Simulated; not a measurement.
# Cu3Ge (P-6m2): convergence with smearing width

Aim: find how far smearing width must go before the results for Cu3Ge settle, at PBEsol. This setting moves, with any that are tied to it; all else stays.

All numbers are computed with an electronic-structure code; they aren't measurements. Logs are shortened: lines on timing, memory, paths and dates and some standing lists are left out, and cuts for length are marked.

**1. The structure**

It takes space group P-6m2 (No. 187, hexagonal). The conventional cell has a = 2.728 Å, b = 2.728 Å, c = 8.269 Å, α = 90.00°, β = 90.00°, γ = 120.00°. Around Ge (site symmetry -6m2) lie 6 Cu at 2.65 Å and 6 Ge at 2.73 Å. Cu (site symmetry 3m) is surrounded by 9 Cu at 2.55 to 2.73 Å and 3 Ge at 2.65 Å. Cu (site symmetry -6m2) is surrounded by 12 Cu at 2.55 to 2.73 Å.

The cell comes from a database or a generator and needn't be the stable form of this composition.

**2. With smearing width 0.3 eV**

input.yaml

```yaml
crystal:
  lattice:
    - [2.7283738311, 0.0, 0.0]
    - [-1.3641869156, 2.3628410488, 0.0]
    - [0.0, 0.0, 8.269485]
  atoms:
    - { symbol: Ge, position: [0.0, 0.0, 0.0] }
    - { symbol: Cu, position: [0.6666666667, 0.3333333333, 0.257692] }
    - { symbol: Cu, position: [0.6666666667, 0.3333333333, 0.742308] }
    - { symbol: Cu, position: [0.0, 0.0, 0.5] }
hamiltonian:
  xc: pbesol
  pseudopotentials: { kind: paw }
kpoints:
  mp_grid: { grid: [9, 9, 3] }
scf:
  occupations: { method: fermi_dirac, width: 0.3 }
output:
  forces: true
  stress: true
  eigenvalues: true
```

Potentials or basis: built-in PAW.

Run with:

```
> dft run input.yaml --threads 2 --pin off --max-ram 5632MiB --backend cpu --events-out ev --progress --plain --runs-dir out
```

It took 3.1 s on 2 threads of Arm Neoverse V1, shared host; peak memory 0.33 GiB.

What came out:

| Quantity | Value |
| --- | --- |
| Free energy | -24019.4137 eV |
| Pressure | -4.9 GPa |
| Largest force | 0.043 eV/Å |
| Band gap on the k mesh | none (metal or under the smearing width) |

**3. With smearing width 0.2 eV**

input.yaml: that of step 2 with these lines changed.

```diff
@@ -16,3 +16,3 @@
 scf:
-  occupations: { method: fermi_dirac, width: 0.3 }
+  occupations: { method: fermi_dirac, width: 0.2 }
 output:
```

Potentials or basis: built-in PAW.

Run with:

```
> dft run input.yaml --threads 2 --pin off --max-ram 5632MiB --backend cpu --events-out ev --progress --plain --runs-dir out
```

Run time: 3.1 s. Hardware: 2 threads of Arm Neoverse V1, shared host; peak memory 0.32 GiB.

Results:

* Free energy: -24019.2823 eV
* Pressure: -5.1 GPa
* Largest force: 0.037 eV/Å
* Band gap on the k mesh: none (metal or under the smearing width)

**4. With smearing width 0.15 eV**

input.yaml: that of step 3 with these lines changed.

```diff
@@ -16,3 +16,3 @@
 scf:
-  occupations: { method: fermi_dirac, width: 0.2 }
+  occupations: { method: fermi_dirac, width: 0.15 }
 output:
```

Run with:

```
> dft run input.yaml --threads 2 --pin off --max-ram 5632MiB --backend cpu --events-out ev --progress --plain --runs-dir out
```

Wall time 3.4 s (2 threads of Arm Neoverse V1, shared host); peak memory 0.32 GiB.

Results:

```
Free energy            : -24019.2314 eV
Pressure               : -5.2 GPa
Largest force          : 0.038 eV/Å
Band gap on the k mesh : none (metal or under the smearing width)
```

**5. With smearing width 0.1 eV**

input.yaml: that of step 4 with these lines changed.

```diff
@@ -16,3 +16,3 @@
 scf:
-  occupations: { method: fermi_dirac, width: 0.15 }
+  occupations: { method: fermi_dirac, width: 0.1 }
 output:
```

Run with:

```
> dft run input.yaml --threads 2 --pin off --max-ram 5632MiB --backend cpu --events-out ev --progress --plain --runs-dir out
```

It took 3 s on 2 threads of Arm Neoverse V1, shared host; peak memory 0.32 GiB.

Results:

```yaml
Free_energy: -24019.1901 eV
Pressure: -5.3 GPa
Largest_force: 0.043 eV/Å
Band_gap_on_the_k_mesh: none (metal or under the smearing width)
```

**6. With smearing width 0.05 eV**

input.yaml: that of step 5 with these lines changed.

```diff
@@ -16,3 +16,3 @@
 scf:
-  occupations: { method: fermi_dirac, width: 0.1 }
+  occupations: { method: fermi_dirac, width: 0.05 }
 output:
```

Potentials or basis: built-in PAW.

Run with:

```
> dft run input.yaml --threads 2 --pin off --max-ram 5632MiB --backend cpu --events-out ev --progress --plain --runs-dir out
```

Run time: 2.9 s. Hardware: 2 threads of Arm Neoverse V1, shared host; peak memory 0.32 GiB.

Results (log left out):

```
Free energy            : -24019.1614 eV
Pressure               : -5.4 GPa
Largest force          : 0.052 eV/Å
Band gap on the k mesh : none (metal or under the smearing width)
```

**7. With smearing width 0.025 eV**

input.yaml: that of step 6 with these lines changed.

```diff
@@ -16,3 +16,3 @@
 scf:
-  occupations: { method: fermi_dirac, width: 0.05 }
+  occupations: { method: fermi_dirac, width: 0.025 }
 output:
```

Run with:

```
> dft run input.yaml --threads 2 --pin off --max-ram 5632MiB --backend cpu --events-out ev --progress --plain --runs-dir out
```

Run time: 2.9 s. Hardware: 2 threads of Arm Neoverse V1, shared host; peak memory 0.32 GiB.

Results (log left out):

```yaml
Free_energy: -24019.1529 eV
Pressure: -5.5 GPa
Largest_force: 0.059 eV/Å
Band_gap_on_the_k_mesh: none (metal or under the smearing width)
```

**8. With smearing width 0.01 eV**

input.yaml: that of step 7 with these lines changed.

```diff
@@ -16,3 +16,3 @@
 scf:
-  occupations: { method: fermi_dirac, width: 0.025 }
+  occupations: { method: fermi_dirac, width: 0.01 }
 output:
```

Run with:

```
> dft run input.yaml --threads 2 --pin off --max-ram 5632MiB --backend cpu --events-out ev --progress --plain --runs-dir out
```

It took 2.9 s on 2 threads of Arm Neoverse V1, shared host; peak memory 0.32 GiB.

It converged, with:

```yaml
Free_energy: -24019.1498 eV
Pressure: -5.5 GPa
Largest_force: 0.067 eV/Å
Band_gap_on_the_k_mesh: none (metal or under the smearing width)
```

**9. With smearing width 0.005 eV**

input.yaml: that of step 8 with these lines changed.

```diff
@@ -16,3 +16,3 @@
 scf:
-  occupations: { method: fermi_dirac, width: 0.01 }
+  occupations: { method: fermi_dirac, width: 0.005 }
 output:
```

Potentials or basis: built-in PAW.

Run with:

```
> dft run input.yaml --threads 2 --pin off --max-ram 5632MiB --backend cpu --events-out ev --progress --plain --runs-dir out
```

Log:

```text
Warning: RAYON_NUM_THREADS=2 ignored (pool sized by the plan → 2); use --threads N
Engine: dft, aarch64-unknown-linux-gnu
Pseudopotentials: kind: paw
Pseudopotential: Ge, paw, valence charge 14, recommended cutoff 420 eV (normal), Ge.paw
Pseudopotential: Cu, paw, valence charge 19, recommended cutoff 420 eV (normal), Cu.paw
Functional definition: PBEsol
  exchange = pbesol_x
  correlation = pbesol_c
Crystal: 4 atoms, lattice volume = 53.311 Å³
Basis set: ecut = 420 eV, 1041 PW (Γ), exchange–correlation on 40×40×120 points (8 copies of the dense FFT grid, shifted against one another)
Bands: 43, of which v1, the nominal top of the filled ones, is band 36 counted from 1 (35 counted from 0)
Symmetry: 12 space group operations
Space group: P-6m2 (ITA 187), of the structure as read, at distance tolerance 3.8e-5 Å
k-points: 24 of 243 (time reversal used)
Non-local potential: Ge, projectors of the file, l = 0: 2, l = 1: 2, l = 2: 3, l = 3: 1
Non-local potential: Cu, projectors of the file, l = 0: 3, l = 1: 2, l = 2: 3, l = 3: 1
PAW form: soft (Blöchl's): semilocal exchange-correlation on the pseudo side does not see the compensation charge
PAW frozen core: Ge, regenerated for the run's functional, and the local potential with it (the file was generated under x = pbe(κ = 0.804, μ = 0.2195149727645171), c = pbe(β = 0.06672455060314922))
PAW frozen core: Cu, regenerated for the run's functional, and the local potential with it (the file was generated under x = pbe(κ = 0.804, μ = 0.2195149727645171), c = pbe(β = 0.06672455060314922))
PAW one-centre angular grid: Ge, 590 points (default); XC on 64 Gauss nodes
PAW one-centre angular grid: Cu, 590 points (default); XC on 64 Gauss nodes
Initial density: superposition of atomic densities (neutral atoms: chi_scale 0, normalization atom), corrected by the library's trained network
Initial wavefunctions: pseudopotential atomic-orbital guess
Functional: x = pbesol(κ = 0.804, μ = 0.12345679012345678), c = pbesol(β = 0.046)
SCF iter   1: F=—  HF=-24019.165572 eV  |F-HF|=—  |Δ(HF+E_count)|=         —  Δρ=1.36e-2  dr2=6.75e-2  ethr=1.77e-3  ⟨swp⟩=5.3  Hψ=3472  notcnv=0
preconditioner: auto → Resta (q_TF=auto, 2.862 Å⁻¹)  ε∞=7.3  [insulator: Δε(μ)=0.034 eV  Ē_g=13.865 eV  σ=0.005 eV  W_gap=0.62  n_scr=24 (ndim 8)  ℏωp=34.9 eV  f_vac=0.000  D(μ)=4.75/eV (n_scr^D=52)  ε∞_Penn≈7.3]
SCF iter   2: F=—  HF=-24019.150065 eV  |F-HF|=—  |Δ(HF+E_count)|=   1.55e-2  Δρ=1.44e-3  dr2=1.97e-3  ethr=9.51e-5  ⟨swp⟩=2.0  Hψ=1725  notcnv=0  defer=62
SCF iter   3: F=—  HF=-24019.149305 eV  |F-HF|=—  |Δ(HF+E_count)|=   7.60e-4  Δρ=1.46e-3  dr2=8.52e-4  ethr=2.77e-6  ⟨swp⟩=2.0  Hψ=1722  notcnv=0  defer=38
automatic band count: iteration 3 solves 42 bands in place of 43: the levels show a gap, and the empty bands left out lie too high to hold charge; the band table lists the bands solved (type scf.n_extra_bands for more)
SCF iter   4: F=—  HF=-24019.149078 eV  |F-HF|=—  |Δ(HF+E_count)|=   2.27e-4  Δρ=5.95e-4  dr2=3.52e-4  ethr=1.20e-6  ⟨swp⟩=2.7  Hψ=1394  notcnv=0  defer=38
SCF iter   5: F=—  HF=-24019.149018 eV  |F-HF|=—  |Δ(HF+E_count)|=   5.97e-5  Δρ=1.54e-4  dr2=1.14e-5  ethr=4.95e-7  ⟨swp⟩=2.5  Hψ=1460  notcnv=0  defer=38
SCF iter   6: F=—  HF=-24019.149022 eV  |F-HF|=—  |Δ(HF+E_count)|=   3.66e-6  Δρ=1.17e-4  dr2=4.62e-6  ethr=1.60e-8  ⟨swp⟩=2.0  Hψ=1746  notcnv=0  defer=38
SCF iter   7: F=—  HF=-24019.149020 eV  |F-HF|=—  |Δ(HF+E_count)|=   1.33e-6  Δρ=1.95e-5  dr2=1.08e-6  ethr=6.51e-9  ⟨swp⟩=2.0  Hψ=1353  notcnv=0  defer=38
SCF iter   8: F=-24019.149020 eV  HF=-24019.149020 eV  |F-HF|=1.69e-8  |Δ(HF+E_count)|=   7.65e-9  Δρ=5.67e-6  dr2=2.34e-8  ethr=1.41e-10  ⟨swp⟩=6.5  Hψ=3793  notcnv=0
SCF 1 converged in 8 iterations: F = -24019.149020 eV  dr2 = 2.34e-8
SCF converged after 8 iterations
Free energy (F): -24019.149020 eV
Harris-Foulkes:  -24019.149020 eV  (|F-HF|=1.69e-8)
Internal energy: -24019.148262 eV  (E = F + TS)
E sigma→0 (E₀):  -24019.148641 eV
Entropy (-TS):   -0.000758 eV (-0.190 meV/atom)
Fermi energy:    15.057695 eV
--- Per-component energies (eV) ---
  E_band       = -1232.262502
  E_kinetic    = 1011.295128
  E_local      = -15239.896075  (includes V_loc(G=0)·N_el)
  E_nonlocal   = 1599.465290
  E_hartree    = 6737.674819
  E_xc         = -341.258292
  E_vxc        = -409.768677  (∫ρ·V_xc dr)
  E_paw        = -6862.010036  (= ΣΔE_a)
  E_vpaw       = -1668.717843  (= ΣTr[D̂ρ^β])
  E_aug_tail   = 0.001051  (compensation charges beyond the density's cutoff)
  E_ewald      = -10925.956689
  E_core_change = 1.536543  (= ΣΔE_core)
  E_smearing   = -0.000758  (= −TS)
  E_closure    = 0.000000  (closes the sum)
  Σ components = -24019.149020   (vs F -24019.149020, Δ=0.00e0)
--- Forces (eV/Å), atoms counted from 1 ---
  atom   1  Ge     0.00000000     0.00000000     0.00000000
  atom   2  Cu     0.00000000     0.00000000     0.06798781
  atom   3  Cu     0.00000000     0.00000000    -0.06798781
  atom   4  Cu    -0.00000000    -0.00000000     0.00000000
  max |Σ_I F_I| component: 5.55e-17 eV/Å
--- Stress (GPa, compression-positive) ---
       -5.350427       0.000000       0.000000
        0.000000      -5.350427       0.000000
        0.000000       0.000000      -5.752029
  P = ⅓ Tr σ = -5.4843 GPa (-54.843 kbar)
--- Band table (eV; the first three rows and the last of 24) ---
  k-point 0: bands = ["-97.3189", "-97.3189", "-96.8822", "-54.9126", "-54.9099", "-54.7946", "-54.7946", "-54.7944", "-54.7944", "-54.4361", "-54.3730", "-54.3730", "-9.9700", "-9.9700", "-9.9245", "-9.7927", "-9.7927", "1.5431", "7.1730", "7.2809", "10.4533", "11.3495", "12.0306", "12.0306", "12.1090", "12.1090", "12.2852", "12.2852", "12.4212", "12.5098", "12.5098", "12.9403", "12.9403", "13.2419", "13.3411", "13.3411", "16.4498", "25.5463", "25.7098", "25.7098", "26.1713", "30.4398"]
  k-point 1: bands = ["-97.3189", "-97.3189", "-96.8822", "-54.9126", "-54.9099", "-54.7946", "-54.7946", "-54.7944", "-54.7944", "-54.4361", "-54.3730", "-54.3730", "-9.9700", "-9.9700", "-9.9245", "-9.7927", "-9.7927", "1.5513", "6.4363", "8.5988", "10.0114", "11.2346", "12.0265", "12.0265", "12.1171", "12.1171", "12.2874", "12.2874", "12.4061", "12.4981", "12.4981", "12.5425", "12.9470", "12.9470", "13.3399", "13.3399", "18.1683", "22.0668", "25.7108", "25.7108", "29.9982", "30.4639"]
  k-point 2: bands = ["-97.3185", "-97.3185", "-96.8818", "-54.9118", "-54.9095", "-54.7990", "-54.7990", "-54.7957", "-54.7956", "-54.4357", "-54.3773", "-54.3742", "-9.9768", "-9.9479", "-9.9078", "-9.8065", "-9.7957", "1.8698", "7.5087", "7.6084", "10.6306", "11.4208", "11.9372", "12.0046", "12.1118", "12.1601", "12.2085", "12.2623", "12.3341", "12.4623", "12.4784", "12.7973", "12.9603", "12.9687", "13.3515", "14.3345", "16.6481", "22.8470", "24.5146", "25.7497", "26.4787", "28.3284"]
  k-point 23: bands = ["-97.3150", "-97.3150", "-96.8783", "-54.9061", "-54.9050", "-54.8225", "-54.8214", "-54.8212", "-54.8210", "-54.4326", "-54.3993", "-54.3988", "-9.8941", "-9.8903", "-9.8724", "-9.8701", "-9.7851", "8.9033", "10.4237", "10.5148", "11.1342", "11.2959", "11.3075", "11.4590", "11.4623", "11.8296", "11.8420", "12.1146", "12.8130", "12.8759", "12.9562", "13.0499", "13.3997", "13.5325", "13.7281", "16.3546", "17.5369", "17.5680", "19.0768", "19.3196", "19.9943", "20.7458"]
```

Run time: 2.9 s. Hardware: 2 threads of Arm Neoverse V1, shared host; peak memory 0.32 GiB.

Results:

```yaml
Free_energy: -24019.1490 eV
Pressure: -5.5 GPa
Largest_force: 0.068 eV/Å
Band_gap_on_the_k_mesh: none (metal or under the smearing width)
```

**10. Result**

```csv
smearing width,"energy less the tightest run, at zero smearing (meV/atom)",pressure (GPa),largest force (eV/Å),SCF cycles,CPU time (s),peak memory (GiB)
0.3 eV,-8.39,-4.86,0.043,8,5.9,0.33
0.2 eV,-5.68,-5.13,0.037,8,5.9,0.32
0.15 eV,-3.32,-5.22,0.038,8,6.5,0.32
0.1 eV,-1.45,-5.30,0.043,8,5.6,0.32
0.05 eV,-0.56,-5.37,0.052,9,5.5,0.32
0.025 eV,-0.25,-5.46,0.059,9,5.5,0.32
0.01 eV,-0.09,-5.49,0.067,8,5.5,0.32
0.005 eV,0.00,-5.48,0.068,8,5.6,0.32
```

Against the tightest run, the energy stays within 1 meV/atom from 0.05 eV on; the pressure stays within 0.1 GPa from 0.025 eV on; the largest force stays within 0.005 eV/Å from 0.01 eV on. Narrower smearing needs a denser k mesh, so at a fixed mesh the narrowest width isn't the most accurate. The tightest run that finished is the yardstick and may itself not be fully converged.

Caveats: the PAW data sets come from PBE, with cores solved anew for the run's functional, which leaves a small shift of forces and pressure.
